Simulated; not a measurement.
Runs of the program on Cu3Pd. The structure is cubic, space group Pm-3m (No. 221). Conventional cell: a = 3.690 Å, b = 3.690 Å, c = 3.690 Å, α = 90.00°, β = 90.00°, γ = 90.00°. Pd (site symmetry m-3m) is surrounded by 12 Cu at 2.61 Å. Cu (site symmetry 4/mmm) is surrounded by 4 Pd at 2.61 Å and 8 Cu at 2.61 Å.

```csv
task,level,cutoff (eV),basis error allowed,pressure (GPa),V0 of scaled cells (Å³/atom),B0 (GPa)
equation of state,PBEsol,-,0.001 eV/atom,-,12.21,177
equation of state,r2SCAN,-,0.002 eV/atom,-,12.39,168
band structure,r2SCAN,269,0.002 eV/atom,-2.2,-,-
band structure,LDA,269,0.002 eV/atom,(a),-,-
band structure,PBEsol,269,0.002 eV/atom,(b),-,-
equation of state,PBEsol,-,0.002 eV/atom,-,12.21,177
single point,PBEsol,291,0.001 eV/atom,-4.7,-,-
```

Alike in all rows: potentials or basis all-electron LAPW, scalar-relativistic; no spin polarisation; cell as given; k mesh 7 × 7 × 7; smearing fermi-dirac 0.05 eV.

Estimate the missing entries.

(a) -10.6; (b) -4.6.

Not every run made on this cell is shown here.

Run times: 7 timed runs behind this (inputs of 4 atoms) needed 13 s to 1.7 min of wall time each (median 16 s), on 2 threads of Arm Neoverse V2 or Intel Xeon Platinum 8488C (Sapphire Rapids). The hosts were shared, and the program was a development build.
